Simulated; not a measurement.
The system is YSb.

```
Sb Y
1.0
     0.00000    3.09500    3.09500
     3.09500    0.00000    3.09500
     3.09500    3.09500    0.00000
Sb Y
1 1
Direct
  0.00000 0.00000 0.00000
  0.50000 0.50000 0.50000
```

Program: an electronic-structure code. Alike in all runs: level PBE; potentials or basis built-in PAW; cell as given; cutoff (eV) 420. Hardware: 2 threads of Arm Neoverse V2, with other jobs on the host.

Order these runs on this cell by their wall time, lowest first.
A. task band structure; spin off; k mesh 8 × 8 × 8; smearing fermi-dirac 0.05 eV; points for each segment of the path 14
B. task single point; spin off; k mesh 8 × 8 × 8; smearing gaussian 0.011 eV
C. task band structure; spin SOC, no magnetisation; k mesh 6 × 6 × 6; smearing fermi-dirac 0.05 eV; points for each segment of the path 14

B (0.73 s), A (1.9 s), C (13 s).
